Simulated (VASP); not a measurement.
A run of VASP 6.6.1 is set up as follows.

POSCAR

```
AlAs
1.0
    0.0000000000      2.8304000000      2.8304000000
    2.8304000000      0.0000000000      2.8304000000
    2.8304000000      2.8304000000      0.0000000000
As Al
1 1
Direct
    0.7500000000      0.7500000000      0.7500000000
    0.0000000000      0.0000000000      0.0000000000
```

INCAR.step1

```
  PREC = Accurate
  ENCUT = 520
  EDIFF = 1E-5
  ISMEAR = 0
  SIGMA = 0.02
  LREAL = F
  LASPH = T
  NELM = 80
  ALGO = Normal
  ISIF = 2
  LWAVE = T
  LCHARG = F
  GGA = PE
  KPAR = 4
```

INCAR.step2

```
  PREC = Accurate
  ENCUT = 520
  EDIFF = 1E-7
  ISMEAR = 0
  SIGMA = 0.02
  LREAL = F
  LASPH = T
  NELM = 80
  ALGO = Normal
  ISIF = 2
  LWAVE = F
  LCHARG = F
  GGA = PE
  LHFCALC = T
  HFSCREEN = 0.3
  PRECFOCK = Fast
  ISTART = 1
  KPAR = 4
```

The input KPOINTS:

```
Automatic mesh
0
Gamma
  6 6 6
```

KPOINTS_OPT

```
path GXWKGLUWLK,UX
12
line-mode
reciprocal
 0.0000000000  0.0000000000  0.0000000000  G
 0.5000000000  0.0000000000  0.5000000000  X

 0.5000000000  0.0000000000  0.5000000000  X
 0.5000000000  0.2500000000  0.7500000000  W

 0.5000000000  0.2500000000  0.7500000000  W
 0.3750000000  0.3750000000  0.7500000000  K

 0.3750000000  0.3750000000  0.7500000000  K
 0.0000000000  0.0000000000  0.0000000000  G

 0.0000000000  0.0000000000  0.0000000000  G
 0.5000000000  0.5000000000  0.5000000000  L

 0.5000000000  0.5000000000  0.5000000000  L
 0.6250000000  0.2500000000  0.6250000000  U

 0.6250000000  0.2500000000  0.6250000000  U
 0.5000000000  0.2500000000  0.7500000000  W

 0.5000000000  0.2500000000  0.7500000000  W
 0.5000000000  0.5000000000  0.5000000000  L

 0.5000000000  0.5000000000  0.5000000000  L
 0.3750000000  0.3750000000  0.7500000000  K

 0.6250000000  0.2500000000  0.6250000000  U
 0.5000000000  0.0000000000  0.5000000000  X
```

Potentials or basis: VASP PAW PBE potentials, release 64 (As, Al).

Run with:

```sh
$ cat potpaw_PBE.64/As/POTCAR potpaw_PBE.64/Al/POTCAR > POTCAR
$ cp INCAR.step1 INCAR
$ mpirun -np 4 vasp_std > vasp.out
$ cp INCAR.step2 INCAR
$ mpirun -np 4 vasp_std > vasp.out
```

Question: Predict the pressure.

Answer: 0.9 GPa.

Question: Predict the band gap along the path.

Answer: 1.93 eV, indirect (least direct gap 2.76 eV).

Levels at the corners of the path, in eV from the valence-band top:
```
point  band 2  band 3  band 4  band 5  band 6  band 7
    Γ    0.00    0.00    0.00    2.76    4.95    4.95
    X   -5.89   -2.34   -2.34    1.93    2.82   11.41
    X   -5.89   -2.34   -2.34    1.93    2.82   11.41
    W   -5.51   -3.40   -3.00    4.92    6.42    6.51
    W   -5.51   -3.40   -3.00    4.92    6.42    6.51
    K   -5.60   -3.65   -1.94    2.77    5.64    9.08
    K   -5.60   -3.65   -1.94    2.77    5.64    9.08
    Γ    0.00    0.00    0.00    2.76    4.95    4.95
    Γ    0.00    0.00    0.00    2.76    4.95    4.95
    L   -6.02   -0.89   -0.89    2.75    5.35    5.35
    L   -6.02   -0.89   -0.89    2.75    5.35    5.35
    U   -5.60   -3.65   -1.94    2.77    5.64    9.08
    U   -5.60   -3.65   -1.94    2.77    5.64    9.09
    W   -5.51   -3.40   -3.00    4.92    6.42    6.51
    W   -5.51   -3.40   -3.00    4.92    6.42    6.51
    L   -6.02   -0.89   -0.89    2.75    5.35    5.35
    L   -6.02   -0.89   -0.89    2.75    5.35    5.35
    K   -5.60   -3.65   -1.94    2.77    5.64    9.08
    U   -5.60   -3.65   -1.94    2.77    5.64    9.08
    X   -5.89   -2.34   -2.34    1.93    2.82   11.41
```

Caveat: the PAW data sets were made with another functional, which shifts forces and pressure a little.

The HSE03 band structure behind this (2 atoms in its input) took 12 min of wall time on 4 MPI ranks of Intel Xeon Platinum 8488C (Sapphire Rapids). The host was shared with other jobs.
